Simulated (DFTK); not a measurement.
The system is TiPd.

```xyz
2
Lattice="2.8147 0.0000 0.0000 0.0000 2.8147 0.0000 0.0000 0.0000 3.8658" Properties=species:S:1:pos:R:3 pbc="T T T"
Pd    1.4074    1.4074    1.9329
Ti    0.0000    0.0000    0.0000
```

The cell comes from a database or a generator and needn't be the stable form of this composition.

Base run:

* Program: DFTK 0.8.2
* Functional: PBEsol
* Potentials or basis: SG15 1.2 (PBE)
* Cutoff: 1225 eV
* k mesh: 7 × 7 × 6
* Occupations: fermi-dirac, width 0.05 eV
* Spin: no spin polarisation

Its results: band gap on the k mesh none (metal or under the smearing width); pressure -3.9 GPa.

**Question.** The run is repeated on the same cell with these changes: functional from PBEsol to TPSS. What comes out?

**Answer.** Band gap on the k mesh none (metal or under the smearing width); pressure -0.4 GPa.

Caveats: the potentials were made for another functional, which shifts forces and pressure; the program warned that the kinetic-energy density falls under its von Weizsäcker bound, which can give unphysical results (some runs).

Wall time of the runs with 2 atoms in the input: PBEsol band structure, 2.2 min; TPSS band structure, 19 min. They ran on one thread of Intel Xeon 6975P-C (Granite Rapids). Launch command: `julia --threads=1 run.jl`. Each time covers all that its run computed. The hosts were shared with other jobs, which can slow a run.
